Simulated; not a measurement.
Method: DFT PBE, scalar-relativistic, plane waves, PAW. Settings: cutoff 420 eV, Γ-centred meshes spaced at most about 0.3 Å⁻¹, and about 0.25 Å⁻¹ or finer for metals (2π included), Gaussian smearing. No spin polarisation in the final relaxations.

These are static total energies at zero pressure.

Compare these two cells of TePd, each relaxed at this level.

A.

```cif
data_structure
_symmetry_space_group_name_H-M 'P-6m2'
_symmetry_Int_Tables_number 187
_cell_length_a 4.0764
_cell_length_b 4.0764
_cell_length_c 3.1929
_cell_angle_alpha 90.000
_cell_angle_beta 90.000
_cell_angle_gamma 120.000
_cell_volume 45.95
loop_
_atom_site_label
_atom_site_type_symbol
_atom_site_symmetry_multiplicity
_atom_site_Wyckoff_symbol
_atom_site_fract_x
_atom_site_fract_y
_atom_site_fract_z
_atom_site_occupancy
Te1 Te 1 a 0.00000 0.00000 0.00000 1
Pd1 Pd 1 d 0.33333 0.66667 0.50000 1
```

B.

```cif
data_structure
_symmetry_space_group_name_H-M 'P6/mmm'
_symmetry_Int_Tables_number 191
_cell_length_a 3.1583
_cell_length_b 3.1583
_cell_length_c 5.2491
_cell_angle_alpha 90.000
_cell_angle_beta 90.000
_cell_angle_gamma 120.000
_cell_volume 45.34
loop_
_atom_site_label
_atom_site_type_symbol
_atom_site_symmetry_multiplicity
_atom_site_Wyckoff_symbol
_atom_site_fract_x
_atom_site_fract_y
_atom_site_fract_z
_atom_site_occupancy
Te1 Te 1 b 0.00000 0.00000 0.50000 1
Pd1 Pd 1 a 0.00000 0.00000 0.00000 1
```

Question: Which would you expect to be lower, and how large is the difference?

Answer: A is lower, by 0.35 eV/atom. A has the tungsten carbide type, space group P-6m2 (No. 187), 23.0 Å³/atom and no gap on its mesh; B has space group P6/mmm (No. 191), 22.7 Å³/atom and no gap. Counting Te atoms around Pd (those within 1.25 times the shortest such distance or 1.15 times the sum of covalent radii, 1.27 where that leaves under three), A has Pd 6 and B has Pd 2. Both come from invented guesses. A third cell relaxed alike, in P6_3/mmc (a cell as deposited in COD), lies 176 meV/atom below the lower of the two.

These runs have no spin–orbit coupling, which can matter for Te. Cells relaxed within their symmetry can be saddle points.

Run times: 3 of the runs behind this (PBE cell relaxation; inputs of 2 to 4 atoms) needed 36 s to 2.6 min of wall time each, on one thread of Arm Neoverse V1. Launch command: `dft run input.yaml --threads 1 --pin off --max-ram 2560MiB --backend cpu --events-out ev --progress --plain --runs-dir out`. The hosts were shared, so the times are rough. The program was a development build.
